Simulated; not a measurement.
Here is a calculation.

input.yaml

```yaml
crystal:
  lattice:
    - [4.5667, 0.0, 0.0]
    - [0.0, 4.5667, 0.0]
    - [0.0, 0.0, 4.5667]
  atoms:
    - { symbol: Cs, position: [0.0, 0.0, 0.0] }
    - { symbol: I, position: [0.5, 0.5, 0.5] }
hamiltonian:
  xc: pbe
  pseudopotentials: { kind: paw }
kpoints:
  mp_grid: { grid: [6, 6, 6] }
scf:
  occupations: { method: fixed }
output:
  eigenvalues: true
dielectric:
  method: response
```

Potentials or basis: built-in PAW.

Command:

```sh
$ dft run input.yaml --threads 2 --pin off --max-ram 5632MiB --backend cpu --events-out ev --progress --plain --runs-dir out
```

Question: Estimate the electronic dielectric tensor (diagonal).

Answer: 3.35.

Question: Predict the Born charges (mean of the diagonal).

Answer: Cs +1.32; I -1.32 e.

Question: Estimate the band gap on the k mesh.

Answer: 3.89 eV, indirect (least direct gap 3.98 eV).

Born effective charge tensors (e):
atom 1, Cs
```
1.32 0.00 0.00
0.00 1.32 0.00
0.00 0.00 1.32
```
atom 2, I
```
-1.32  0.00  0.00
 0.00 -1.32  0.00
 0.00  0.00 -1.32
```

Caveat: spin-orbit coupling is left out, which moves the levels of the heavy elements. A hybrid or GW would open this gap; PBE tends to underestimate it.

The run behind this (2 atoms in its input) took 34 s of wall time on 2 threads of Intel Xeon at 2.5 GHz (Skylake/Cascade Lake), with a peak memory of 0.6 GiB. The host was shared, so the time is rough. The program was a development build.
